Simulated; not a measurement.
# SrAsPt (P6_3/mmc): a series of runs, part 2 of 2

Earlier steps stand in the parts before.

## (3) Relaxation of cell and atoms, r2SCAN+D4

Input file input.yaml:

```yaml
crystal:
  lattice:
    - [4.2575144089, 0.0, 0.0]
    - [-2.1287572044, 3.687115635, 0.0]
    - [0.0, 0.0, 9.06349631]
  atoms:
    - { symbol: Pt, position: [0.6666666667, 0.3333333333, 0.75] }
    - { symbol: Pt, position: [0.3333333333, 0.6666666667, 0.25] }
    - { symbol: Sr, position: [0.0, 0.0, 0.0] }
    - { symbol: Sr, position: [0.0, 0.0, 0.5] }
    - { symbol: As, position: [0.6666666667, 0.3333333333, 0.25] }
    - { symbol: As, position: [0.3333333333, 0.6666666667, 0.75] }
hamiltonian:
  xc: r2scan
  pseudopotentials: { kind: paw }
  dispersion: d4
kpoints:
  mp_grid: { grid: [7, 7, 3] }
scf:
  occupations: { method: fermi_dirac, width: 0.05 }
output:
  forces: true
  stress: true
  eigenvalues: true
  write_density: true
  write_potential: true
  elf: true
  volumetric_format: npy
relax:
  f_tol: 0.01
  max_steps: 40
  cell: { stress_tol: 0.05 }
```

Potentials or basis: built-in PAW.

Command:

```console
dft run input.yaml --threads 2 --pin off --max-ram 5632MiB --backend cpu --events-out ev --progress --plain --runs-dir out
```

The program printed:

```text
Warning: RAYON_NUM_THREADS=2 ignored (pool sized by the plan → 2); use --threads N
Engine: dft, aarch64-unknown-linux-gnu
Pseudopotentials: kind: paw
Pseudopotential: Pt, paw, valence charge 18, recommended cutoff 500 eV (meta_gga), Pt.paw
Pseudopotential: Sr, paw, valence charge 10, recommended cutoff 500 eV (meta_gga), Sr.paw
Pseudopotential: As, paw, valence charge 15, recommended cutoff 500 eV (meta_gga), As.paw
Functional definition: r2SCAN
  parameter k0 = 0.174
  parameter k1 = 0.065
  parameter a1 = 4.9479
  exchange = r2scan_x(k0 = k0, k1 = k1, a1 = a1)
  correlation = r2scan_c
Crystal: 6 atoms, lattice volume = 142.278 Å³
Basis set: ecut = 500 eV, 3663 PW (Γ), exchange–correlation on 128×128×288 points (64 copies of the dense FFT grid, shifted against one another)
Bands: 52, of which v1, the nominal top of the filled ones, is band 43 counted from 1 (42 counted from 0)
Symmetry: 24 space group operations
Space group: P63/mmc (ITA 194), of the structure as read, at distance tolerance 5.2e-5 Å
k-points: 16 of 147
Non-local potential: Pt, projectors of the file, l = 0: 3, l = 1: 2, l = 2: 2, l = 3: 1
Non-local potential: Sr, projectors of the file, l = 0: 3, l = 1: 2, l = 2: 2
Non-local potential: As, projectors of the file, l = 0: 2, l = 1: 2, l = 2: 3, l = 3: 1
[... 81 lines left out ...]
  E_disp       = -0.749503  (pairwise vdW)
  E_core_change = -3.669877  (= ΣΔE_core)
  E_smearing   = -0.029563  (= −TS)
  E_closure    = 0.000000  (closes the sum)
  Σ components = -41920.641153   (vs F -41920.641153, Δ=0.00e0)
--- Forces (eV/Å), atoms counted from 1 ---
  atom   1  Pt    -0.00000000     0.00000000     0.00000000
  atom   2  Pt     0.00000000    -0.00000000    -0.00000000
  atom   3  Sr     0.00000000     0.00000000    -0.00000000
  atom   4  Sr     0.00000000     0.00000000     0.00000000
  atom   5  As     0.00000000     0.00000000     0.00000000
  atom   6  As     0.00000000    -0.00000000    -0.00000000
  max |Σ_I F_I| component: 2.31e-17 eV/Å
--- Stress (GPa, compression-positive) ---
       -0.009057      -0.000000       0.000000
       -0.000000      -0.009057      -0.000000
        0.000000      -0.000000      -0.009324
  P = ⅓ Tr σ = -0.0091 GPa (-0.091 kbar)
--- Band table (eV; the first three rows and the last of 16) ---
  k-point 0: bands = ["-88.1784", "-88.1784", "-41.9472", "-41.9472", "-41.9472", "-41.9472", "-41.6146", "-41.6145", "-24.3095", "-24.3051", "-24.2120", "-24.2120", "-24.2120", "-24.2120", "-24.1568", "-24.1568", "-24.1568", "-24.1568", "-24.1473", "-24.1469", "-5.9044", "-5.7193", "-5.6838", "-5.6838", "-5.6750", "-5.6750", "-0.4313", "0.0413", "6.5407", "6.5407", "6.7002", "6.7002", "7.9280", "8.5127", "8.9003", "8.9003", "9.1785", "9.1785", "9.4505", "10.2065", "13.2188", "13.4501", "13.4501", "13.6813", "14.4977", "14.4977", "14.7238", "16.0926", "16.0926", "16.1515", "16.2816", "16.2816"]
  k-point 1: bands = ["-88.1784", "-88.1784", "-41.9472", "-41.9472", "-41.9472", "-41.9472", "-41.6146", "-41.6145", "-24.3084", "-24.3062", "-24.2120", "-24.2120", "-24.2120", "-24.2120", "-24.1568", "-24.1568", "-24.1568", "-24.1568", "-24.1472", "-24.1470", "-5.8599", "-5.7675", "-5.6816", "-5.6816", "-5.6772", "-5.6772", "-0.3153", "-0.0794", "6.5797", "6.5797", "6.6594", "6.6594", "8.0749", "8.3665", "8.9640", "8.9640", "9.1025", "9.1025", "9.6283", "10.0028", "13.3790", "13.5784", "13.6744", "13.6744", "14.1745", "14.1745", "14.9692", "15.7187", "16.4522", "16.4522", "16.5105", "16.5105"]
  k-point 2: bands = ["-88.1784", "-88.1784", "-41.9477", "-41.9477", "-41.9473", "-41.9473", "-41.6146", "-41.6145", "-24.3076", "-24.3041", "-24.2129", "-24.2124", "-24.2123", "-24.2123", "-24.1569", "-24.1568", "-24.1568", "-24.1557", "-24.1469", "-24.1465", "-5.8805", "-5.7297", "-5.7145", "-5.7100", "-5.6919", "-5.6835", "-0.2476", "0.1183", "6.5015", "6.5351", "6.7145", "6.8672", "7.8333", "8.6244", "8.6246", "8.9086", "9.1437", "9.4063", "9.5149", "10.5346", "11.7783", "12.2842", "13.0652", "13.4559", "14.2973", "14.9939", "15.2336", "15.4209", "16.2992", "16.3275", "17.0241", "17.0785"]
  k-point 15: bands = ["-88.1784", "-88.1784", "-41.9492", "-41.9492", "-41.9481", "-41.9481", "-41.6144", "-41.6144", "-24.3000", "-24.2997", "-24.2158", "-24.2157", "-24.2145", "-24.2128", "-24.1566", "-24.1566", "-24.1553", "-24.1519", "-24.1451", "-24.1451", "-5.8531", "-5.8344", "-5.7936", "-5.7828", "-5.7516", "-5.7089", "0.6591", "0.6836", "6.2898", "6.3317", "7.7111", "7.7243", "8.1840", "8.2419", "8.4907", "8.6852", "8.9753", "9.0018", "9.1819", "9.1878", "9.9926", "10.0534", "11.8032", "12.0182", "13.4257", "13.8461", "16.2786", "16.6173", "17.0810", "17.5090", "17.7479", "17.9359"]
--- Relaxed structure (3 steps of the walk, 3 accepted, 1 SCFs on fresh bases) ---
  F+E_penalty+E_count = -41920.64115338 eV   max|allowed force component| = 2.405e-16 eV/Å   (the final SCF, on the basis selected at the relaxed cell)
  cell:  # Å, volume = 140.6431 Å³
    - [4.247370901951761, -2.87988868429023e-11, 0.0]
    - [-2.12368545095094, 3.6783311003994483, 0.0]
    - [0.0, 0.0, 9.002172869096464]
  atoms:
    - { symbol: Pt, position: [0.6666666666666667, 0.3333333333333334, 0.75] }
    - { symbol: Pt, position: [0.3333333333333334, 0.6666666666666669, 0.25000000000000006] }
    - { symbol: Sr, position: [-6.556994433528661e-35, 3.4097229207575966e-35, -4.426938472275652e-37] }
    - { symbol: Sr, position: [-7.573354408453652e-35, -5.078310733712648e-36, 0.5000000000000001] }
    - { symbol: As, position: [0.6666666666666667, 0.3333333333333334, 0.25000000000000006] }
    - { symbol: As, position: [0.3333333333333334, 0.6666666666666669, 0.75] }
```

Run time: 44 s. Hardware: 2 threads of Arm Neoverse V1, shared host; peak memory 0.84 GiB.

What came out:

| Property | Result |
| --- | --- |
| Free energy | -41920.6412 eV |
| Relaxed volume | 23.44 Å³/atom |
| Relaxed cell | a = 4.247 Å, b = 4.247 Å, c = 9.002 Å, α = 90.00°, β = 90.00°, γ = 120.00° |
| Space group after relaxing (to 0.05 Å) | P6_3/mmc (No. 194) |
| Energy gained by relaxing | 0.8 meV/atom |
| Ionic steps | 4 |
| Pressure after relaxing | 0.0 GPa |
| Band gap on the k mesh | none (metal or under the smearing width) |

Step by step:
| step | energy change (eV) | largest force (eV/Å) | volume (Å³) |
| --- | --- | --- | --- |
| 1 | 0.0000 | 0.0000 | 142.28 |
| 2 | -0.0041 | 0.0000 | 139.94 |
| 3 | -0.0048 | 0.0000 | 140.64 |
| 4 | -0.0045 | 0.0000 | 140.64 |

Final structure:
```xyz
6
Lattice="4.2474 0.0000 0.0000 -2.1237 3.6783 0.0000 0.0000 0.0000 9.0022" Properties=species:S:1:pos:R:3 pbc="T T T"
Pt    2.1237    1.2261    6.7516
Pt    0.0000    2.4522    2.2505
Sr    0.0000    0.0000    0.0000
Sr    0.0000    0.0000    4.5011
As    2.1237    1.2261    2.2505
As    0.0000    2.4522    6.7516
```

Levels at points of the mesh, in eV from the Fermi level:
```csv
k point,band 40,band 41,band 42,band 43,band 44,band 45,band 46,band 47
"(0.00, 0.00, 0.00)",-1.73,1.28,1.51,1.51,1.74,2.56,2.56,2.78
```

Caveat: the plane-wave basis is chosen anew once the cell has moved, so the energies of steps on either side of that aren't comparable; pairwise dispersion overbinds metals, which lowers pressure and volume; the PAW data sets come from PBE, with cores solved anew for the run's functional, which leaves a small shift of forces and pressure. The run has no spin-orbit coupling, so splittings on Pt are missing.

## (4) Relaxation of cell and atoms, r2SCAN+rVV10

input.yaml, as its differences from that of step 3:

```diff
@@ -15,3 +15,3 @@
   pseudopotentials: { kind: paw }
-  dispersion: d4
+  dispersion: rvv10
 kpoints:
@@ -24,6 +24,2 @@
   eigenvalues: true
-  write_density: true
-  write_potential: true
-  elf: true
-  volumetric_format: npy
 relax:
```

Command:

```console
dft run input.yaml --threads 2 --pin off --max-ram 5632MiB --backend cpu --events-out ev --progress --plain --runs-dir out
```

Run time: 56 s. Hardware: 2 threads of Arm Neoverse V1, shared host; peak memory 0.94 GiB.

Results (log left out):

```
Free energy                            : -41908.4253 eV
Relaxed volume                         : 23.35 Å³/atom
Relaxed cell                           : a = 4.243 Å, b = 4.243 Å, c = 8.983 Å, α = 90.00°, β = 90.00°, γ = 120.00°
Space group after relaxing (to 0.05 Å) : P6_3/mmc (No. 194)
Energy gained by relaxing              : 1.4 meV/atom
Ionic steps                            : 4
Pressure after relaxing                : 0.0 GPa
Band gap on the k mesh                 : none (metal or under the smearing width)
```

Step by step:
```
step  energy change (eV)  largest force (eV/Å)  volume (Å³)
   1              0.0000                0.0000       142.28
   2             -0.0074                0.0000       139.11
   3             -0.0087                0.0000       140.08
   4             -0.0083                0.0000       140.08
```

Final structure:
```cif
data_structure
_symmetry_space_group_name_H-M 'P 1'
_symmetry_Int_Tables_number 1
_cell_length_a 4.2434
_cell_length_b 4.2434
_cell_length_c 8.9826
_cell_angle_alpha 90.000
_cell_angle_beta 90.000
_cell_angle_gamma 120.000
_cell_volume 140.08
loop_
_atom_site_label
_atom_site_type_symbol
_atom_site_fract_x
_atom_site_fract_y
_atom_site_fract_z
_atom_site_occupancy
Pt1 Pt 0.66667 0.33333 0.75000 1
Pt2 Pt 0.33333 0.66667 0.25000 1
Sr1 Sr 0.00000 0.00000 0.00000 1
Sr2 Sr 0.00000 0.00000 0.50000 1
As1 As 0.66667 0.33333 0.25000 1
As2 As 0.33333 0.66667 0.75000 1
```

Levels at points of the mesh, in eV from the Fermi level:
```tsv
k point	band 41	band 42	band 43	band 44	band 45	band 46
(0.00, 0.00, 0.00)	1.28	1.50	1.50	1.75	2.57	2.57
```

Caveat: the plane-wave basis is chosen anew once the cell has moved, so the energies of steps on either side of that aren't comparable; pairwise dispersion overbinds metals, which lowers pressure and volume; the PAW data sets come from PBE, with cores solved anew for the run's functional, which leaves a small shift of forces and pressure. The run has no spin-orbit coupling, so splittings on Pt are missing.

## (5) Summary

| level | gap on the mesh (eV) | pressure (GPa) | relaxed volume (Å³/atom) |
| --- | --- | --- | --- |
| r2SCAN+D3(BJ)-ATM | none | 0.0 | 23.38 |
| r2SCAN+D4 | none | 0.0 | 23.44 |
| r2SCAN+rVV10 | none | 0.0 | 23.35 |

Alike in all rows: task relaxation of cell and atoms; potentials or basis built-in PAW; no spin polarisation; cell relaxed; k mesh 7 × 7 × 3; cutoff (eV) 500; smearing fermi-dirac 0.05 eV.

Caveats: the plane-wave basis is chosen anew once the cell has moved, so the energies of steps on either side of that aren't comparable; pairwise dispersion overbinds metals, which lowers pressure and volume; the PAW data sets come from PBE, with cores solved anew for the run's functional, which leaves a small shift of forces and pressure.

Total energies depend on the potentials used, so only differences within one code and one set of settings carry meaning.
